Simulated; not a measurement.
Level of theory: DFT PBE, scalar-relativistic, plane waves, PAW. Settings: cutoff 420 eV, Γ-centred meshes spaced at most about 0.3 Å⁻¹, and about 0.25 Å⁻¹ or finer for metals (2π included), Gaussian smearing. No spin polarisation in the final relaxations.

All energies are static (0 K, no zero-point motion).

Two forms of ZnCdTe2 were relaxed alike.

A.

```
CELL_PARAMETERS angstrom
4.75114 0.00000 0.00000
0.00000 4.75114 0.00000
0.00000 0.00000 6.36928
ATOMIC_POSITIONS crystal
Zn 0.50000 0.50000 0.45388
Cd 0.50000 0.50000 0.85405
Te 0.50000 0.00000 0.18779
Te 0.00000 0.50000 0.18779
```

B.

```
CELL_PARAMETERS angstrom
5.38723 0.00000 0.00000
-2.69362 4.66548 0.00000
0.00000 0.00000 5.27214
ATOMIC_POSITIONS crystal
Zn 0.00000 0.00000 0.00000
Cd 0.00000 0.00000 0.50000
Te 0.33333 0.66667 0.00000
Te 0.66667 0.33333 0.00000
```

**Question.** Which would you expect to be lower, and how large is the difference?

**Answer.** A is lower, by 212 meV/atom. A has space group P4mm (No. 99), 35.9 Å³/atom and no gap on its mesh; B has space group P6/mmm (No. 191), 33.1 Å³/atom and no gap. Counting Te atoms around Cd and Zn (those within 1.25 times the shortest such distance or 1.15 times the sum of covalent radii; the shortest distance is added where it is long for a bond), A has Zn 4, Cd 4 and B has Zn 6 from 3.1 Å, Cd 12 from 4.1 Å. The lower one is the more open, so pressure narrows the difference. Even the lower one lies +0.06 eV/atom against the reference forms of the elements (uncorrected), so neither is stable at this level. Both come from invented guesses. A third cell relaxed alike, in I-42d (a Materials Project cell), lies 0.52 eV/atom below the lower of the two.

Spin–orbit coupling, which can matter for Te, is left out. Cells relaxed within their symmetry can be saddle points.

Time and hardware: 3 of the runs behind this (PBE cell relaxation; inputs of 4 to 8 atoms) took 80 s to 3 min of wall time each, on one thread of Intel Xeon 6975P-C (Granite Rapids). Launch command: `dft run input.yaml --threads 1 --pin off --max-ram 2560MiB --backend cpu --events-out ev --progress --plain --runs-dir out`. The hosts were shared with other jobs. The program was a development build.
